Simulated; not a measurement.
# ZrO2: a tetragonal deformation path

One table from this session's results is given with a row withheld; the runs are named, their logs left out.

The COD entry's cell or inner coordinates are ideal or old and differ from later refinements, so a difference from it is no clean test against experiment.

Method: DFT PBEsol, scalar-relativistic, plane waves, PAW.

1 further run of the same task is left out (set aside as unsound or not needed).

### The system as given

It takes space group Fm-3m (No. 225, cubic). The conventional cell has a = 5.064 Å, b = 5.064 Å, c = 5.064 Å, α = 90.00°, β = 90.00°, γ = 90.00°. Around Zr (site symmetry m-3m) lie 8 O at 2.19 Å. Around O (site symmetry -43m) lie 4 Zr at 2.19 Å.

Coordinates:

```xyz
3
Lattice="0.0000 2.5321 2.5321 2.5321 0.0000 2.5321 2.5321 2.5321 0.0000" Properties=species:S:1:pos:R:3 pbc="T T T"
Zr    0.0000    0.0000    0.0000
O     1.2661    1.2661    1.2661
O     3.7982    3.7982    3.7982
```

This cell was relaxed beforehand with the same method: volume 10.82 Å³/atom, gap on the mesh 3.33 eV.

Set-up of the first run:

At fixed volume and fractional coordinates, lengths along (0.000, 0.000, 1.000) are scaled against those across it; ρ is that ratio over its starting value.

The input, input.yaml:

```yaml
crystal:
  lattice:
    - [0.0, 2.8423575852, 2.0095468127]
    - [2.8423575852, 0.0, 2.0095468127]
    - [2.8423575852, 2.8423575852, 0.0]
  atoms:
    - { symbol: Zr, position: [0.0, 0.0, 0.0] }
    - { symbol: O, position: [0.25, 0.25, 0.25] }
    - { symbol: O, position: [0.75, 0.75, 0.75] }
basis:
  ecutwfc: 420
kpoints:
  mp_grid: { grid: [8, 8, 8] }
hamiltonian:
  xc: pbesol
scf:
  occupations: { method: gaussian, width: 0.05 }
output:
  forces: true
  stress: true
  eigenvalues: true
```

Among the steps run: Point ρ = 0.707; ρ = 1.414; ρ = 0.850; ρ = 1.200; Point ρ = 0.780; Point ρ = 1.300; At ρ = 0.920; ρ = 1.100; ρ = 0.650; ρ = 1.500; At ρ = 0.960; ρ = 1.050.

One table of the session follows, with a row left open; its other results are not shown here.

It belongs to the step «The scan collected». 

```
    ρ  ΔE (meV/atom)  pressure (GPa)  gap on the mesh (eV)
0.650         1410.5             3.7                  0.00
0.707         1097.3             4.3                  0.00
0.780          627.6             4.4                  0.00
0.850          265.0             1.6                  0.94
0.920           69.2             0.3                  2.20
0.960              ?               ?                     ?
1.000            0.0             0.0                  3.33
1.050           23.8             0.1                  2.82
1.100           91.7             0.3                  2.19
1.200          341.6             1.1                  0.77
1.300          718.1             2.2                  0.00
1.414         1219.8             2.6                  0.00
1.500         1555.1             1.4                  0.00
```

**Question.** Estimate the row for ρ = 0.960.

Worked estimate for «ΔE (meV/atom)». A straight line through the neighbours (0.920, 69.2) and (1.000, 0.0) gives 69.2 + (0.0 − 69.2) × (0.960 − 0.920) / (1.000 − 0.920) = 34.6; a parabola fitted to 4 rows on both sides gives 15.3.

The run gave: ΔE (meV/atom): 16.6; pressure (GPa): 0.1; gap on the mesh (eV): 2.80. In «ΔE (meV/atom)» the line misses by +18.0 and the parabola by -1.3.

Where the gap reads zero, the mesh chosen for the insulator is on the coarse side.

Wall-clock times with 3 atoms in the input, where recorded: PBEsol single point (12 runs), 1.9 to 2.8 s each on one thread (processor not recorded); PBEsol cell relaxation, 7.5 s on one thread of Arm Neoverse N1. Launch command of the longest: `dft run input.yaml --threads 1 --pin off --max-ram 1228MiB --backend cpu --events-out ev --progress --plain --runs-dir out`. This isn't a like-for-like benchmark. Some hosts were shared, so the times are rough. The program was a development build.
